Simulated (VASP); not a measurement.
TiAu:

```
Ti Au
1.0
     4.61507    0.00000    0.00000
     0.00000    2.95519    0.00000
     0.00000    0.00000    4.94751
Ti Au
2 2
Direct
  0.24735 0.99465 0.82007
  0.74735 0.99465 0.17969
  0.25265 0.50535 0.32423
  0.75265 0.50535 0.67601
```

The cell is a database's computed one.

The cell isn't the ideal one: all Ti atoms moved 0.04 Å in one direction.

* Program: VASP 6.6.1
* Task: relaxation of cell and atoms
* Functional: LDA
* Potentials or basis: VASP PAW LDA potentials, release 64 (Ti_sv, Au)
* Cutoff: 600 eV
* k mesh: 6 × 9 × 6
* Occupations: methfessel-paxton, width 0.1 eV
* Spin: no spin polarisation

At the start: pressure -9.8 GPa; volume 16.87 Å³/atom.

**Question.** How do energy, volume and symmetry change on relaxing?

**Answer.** Over 14 steps the energy falls by 44.0 meV/atom and the volume is 15.80 Å³/atom (-6.4 %); space group Pmma (No. 51, to 0.05 Å).

Step by step:
```tsv
step	energy change (eV)	largest force (eV/Å)	pressure (GPa)	volume (Å³)
1	0.0000	0.3579	-9.83	67.48
2	0.1384	0.2887	19.57	57.86
3	-0.1509	0.2215	0.18	63.18
4	-0.1510	0.2189	0.28	63.09
5	-0.1509	0.2146	0.78	62.96
6	-0.1693	0.1073	0.71	62.94
7	-0.1747	0.0376	0.77	62.91
8	-0.1739	0.0306	-1.25	63.64
9	-0.1756	0.0258	-0.13	63.22
10	-0.1759	0.0167	-0.04	63.18
11	-0.1759	0.0153	0.00	63.17
12	-0.1759	0.0150	0.02	63.16
13	-0.1759	0.0154	0.03	63.17
14	-0.1759	0.0087	-0.03	63.19
```

Final structure:
```xyz
4
Lattice="4.5808 0.0001 0.0000 0.0001 2.8158 0.0000 0.0000 0.0000 4.8989" Properties=species:S:1:pos:R:3 pbc="T T T"
Ti    1.1453    2.8149    3.9974
Ti    3.4356    2.8150    0.9016
Au    1.1453    1.4089    1.5740
Au    3.4357    1.4089    3.3249
```

The LDA cell relaxation behind this (4 atoms in its input) needed 16 min of wall time on one MPI rank of Intel Xeon 6975P-C (Granite Rapids). Command: `mpirun -np 1 vasp_std > vasp.out`. The host was shared, so the time is rough.
